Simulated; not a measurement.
# ZrH2 (Fm-3m): notebook

Runs on ZrH2. Level: BPBE+D4. Tasks: single point.

All numbers are computed with an electronic-structure code; they aren't measurements. Logs are shortened: lines on timing, memory, paths and dates and some standing lists are left out, and cuts for length are marked.

## 1. The undisturbed crystal

The structure is cubic, space group Fm-3m (No. 225). Conventional cell: a = 4.818 Å, b = 4.818 Å, c = 4.818 Å, α = 90.00°, β = 90.00°, γ = 90.00°. Zr (site symmetry m-3m) is surrounded by 8 H at 2.09 Å. H (site symmetry -43m) has 4 Zr at 2.09 Å as nearest neighbours.

The cell is a database's computed one.

## 2. Single point, BPBE+D4, spin-orbit coupling, no magnetisation (volume scaled by 1.25)

Input file run.py:

```python
import json

import ase.io
import numpy as np

import dft as az

atoms = ase.io.read("POSCAR", format="vasp")

calculation = (
    az.Crystal.from_ase(atoms)
    .calculation()
    .kpoints(10, 10, 10)
    .functional(exchange="b88", correlation="pbe", dispersion="d4")
    .pseudopotentials(kind="paw_fr")
    .spin("noncollinear", soc=True)
    .occupations(method="fermi_dirac", width=0.05)
    .forces()
    .stress()
    .band_table(publish=True)
)
outcome = calculation.run(threads=2, events_out="events.jsonl")

report = outcome.report
for line in open("events.jsonl"):
    event = json.loads(line)
    if event["event"] == "scf_iter":
        d = event["data"]
        print(f"SCF {d['iter']:3d}  HF = {d['harris_foulkes_ev']:.6f} eV  dr2 = {d['dr2_ev']:.2e} eV")
    elif event["event"] in ("relax_step", "md_step"):
        d = event["data"]
        print(f"{event['event']} {d['step']:3d}  E = {d['lagrangian_ev']:.6f} eV")
np.set_printoptions(precision=5, suppress=True, linewidth=110)
print("converged:", report["converged"], "after", report["n_iterations"], "iterations")
print(f"free energy {report['free_energy_ev']:.6f} eV, Fermi level {report['fermi_energy_ev']:.4f} eV")
for key in ("band_edges_ev", "magnetization_mub", "site_moments_mub", "site_moments_nc_mub", "forces_ev_ang",
                "stress_gpa"):
    if report.get(key) is not None:
        print(key, np.array(report[key]), sep="\n")
```

Input file POSCAR:

```
ZrH2
1.0
    0.0000000000      2.5952589580      2.5952589580
    2.5952589580      0.0000000000      2.5952589580
    2.5952589580      2.5952589580      0.0000000000
Zr H
1 2
Direct
    0.0000000000      0.0000000000      0.0000000000
    0.2500000000      0.2500000000      0.2500000000
    0.7500000000      0.7500000000      0.7500000000
```

Potentials or basis: built-in PAW.

Launch:

```bash
$ python run.py
```

What it wrote:

```text
DeckWarning: basis.ecutwfc = 420 eV, auto-derived from the records' recommended cutoffs: set by Zr (normal level)
DeckWarning: the engine holds no damping parameters fitted to this dispersion correction and functional, so the run takes those fitted to blyp (hamiltonian.dispersion, under Limitations)
PlacementWarning: RAYON_NUM_THREADS=2 ignored (pool sized by the plan → 2); use plan(threads=…)
SCF   1  HF = -4233.242713 eV  dr2 = 1.52e+00 eV
SCF   2  HF = -4232.959758 eV  dr2 = 7.67e-01 eV
SCF   3  HF = -4232.684432 eV  dr2 = 4.05e-03 eV
SCF   4  HF = -4232.685251 eV  dr2 = 6.25e-04 eV
SCF   5  HF = -4232.685035 eV  dr2 = 4.02e-06 eV
SCF   6  HF = -4232.685037 eV  dr2 = 9.27e-08 eV
SCF   7  HF = -4232.685037 eV  dr2 = 8.39e-10 eV
converged: True after 7 iterations
free energy -4232.685037 eV, Fermi level 9.7203 eV
magnetization_mub
0.0
site_moments_nc_mub
[[0. 0. 0.]
 [0. 0. 0.]
 [0. 0. 0.]]
forces_ev_ang
[[-0. -0.  0.]
 [-0.  0.  0.]
 [-0.  0.  0.]]
stress_gpa
[[-22.28404   0.        0.     ]
 [ -0.      -22.28404   0.     ]
 [ -0.       -0.      -22.28404]]
```

engine_input.yaml:

```text
crystal:
  lattice:
    - [0.0, 2.595258958, 2.595258958]
    - [2.595258958, 0.0, 2.595258958]
    - [2.595258958, 2.595258958, 0.0]
  atoms:
    - { symbol: Zr, position: [0.0, 0.0, 0.0] }
    - { symbol: H, position: [0.25, 0.25, 0.25] }
    - { symbol: H, position: [0.75, 0.75, 0.75] }
kpoints:
  mp_grid:
    grid: [10, 10, 10]
hamiltonian:
  xc:
    exchange: b88
    correlation: pbe
  dispersion: d4
  pseudopotentials:
    kind: paw_fr
magnetization:
  noncollinear: true
  spin_orbit: true
scf:
  occupations:
    method: fermi_dirac
    width: 0.05
output:
  forces: true
  stress: true
  eigenvalues: true
```

Wall time 3 s (2 threads of Intel Xeon Platinum 8488C (Sapphire Rapids), shared host); peak memory 0.57 GiB.

Results:

| Item | Value |
| --- | --- |
| Free energy | -4232.6850 eV |
| Pressure | -22.3 GPa |
| Band gap on the k mesh | none (metal or under the smearing width) |

Levels at points of the mesh, in eV from the Fermi level:
```
             k point  band 10  band 11  band 12  band 13  band 14  band 15  band 16  band 17  band 18  band 19
  (0.00, 0.00, 0.00)    -8.64    -1.36    -1.36    -0.28    -0.28    -0.28    -0.28    -0.21    -0.21     1.62
 (0.00, 0.00, -0.50)    -6.49    -4.50    -4.50    -0.19    -0.19    -0.10    -0.10     2.54     2.54     2.60
(0.00, -0.50, -0.50)    -5.56    -4.65    -4.65    -2.60    -2.60     2.66     2.66     2.70     2.70     2.80
```

Caveat: the potentials were made for another functional, which shifts forces and pressure; pairwise dispersion overbinds metals, which lowers pressure and volume; the dispersion damping was fitted for another functional or another form of the correction.

## 3. Single point, BPBE+D4, spin-orbit coupling, no magnetisation (volume scaled by 1.25)

Input file input.yaml:

```yaml
crystal:
  lattice:
    - [0.0, 2.595258958, 2.595258958]
    - [2.595258958, 0.0, 2.595258958]
    - [2.595258958, 2.595258958, 0.0]
  atoms:
    - { symbol: Zr, position: [0.0, 0.0, 0.0] }
    - { symbol: H, position: [0.25, 0.25, 0.25] }
    - { symbol: H, position: [0.75, 0.75, 0.75] }
hamiltonian:
  xc: { exchange: b88, correlation: pbe }
  pseudopotentials: { kind: paw_fr }
  dispersion: d4
magnetization:
  noncollinear: true
  spin_orbit: true
kpoints:
  mp_grid: { grid: [10, 10, 10] }
scf:
  occupations: { method: fermi_dirac, width: 0.05 }
output:
  forces: true
  stress: true
  eigenvalues: true
```

Potentials or basis: built-in PAW.

Launch:

```bash
$ dft run input.yaml --threads 2 --pin off --max-ram 5120MiB --backend cpu --events-out ev --progress --plain --runs-dir out
```

It took 2.3 s on 2 threads of Intel Xeon Platinum 8488C (Sapphire Rapids), shared host; peak memory 0.48 GiB.

It converged, with:

```
Free energy            : -4232.6850 eV
Pressure               : -22.3 GPa
Band gap on the k mesh : none (metal or under the smearing width)
```

Levels at points of the mesh, in eV from the Fermi level:
| k point | band 11 | band 12 | band 13 | band 14 | band 15 | band 16 | band 17 | band 18 |
| --- | --- | --- | --- | --- | --- | --- | --- | --- |
| (0.00, 0.00, 0.00) | -1.36 | -1.36 | -0.28 | -0.28 | -0.28 | -0.28 | -0.21 | -0.21 |
| (0.00, 0.00, -0.50) | -4.50 | -4.50 | -0.19 | -0.19 | -0.10 | -0.10 | 2.54 | 2.54 |
| (0.00, -0.50, -0.50) | -4.65 | -4.65 | -2.60 | -2.60 | 2.66 | 2.66 | 2.70 | 2.70 |

Caveat: pairwise dispersion overbinds metals, which lowers pressure and volume; the PAW data sets come from PBE, with cores solved anew for the run's functional, which leaves a small shift of forces and pressure; the dispersion damping was fitted for another functional or another form of the correction.
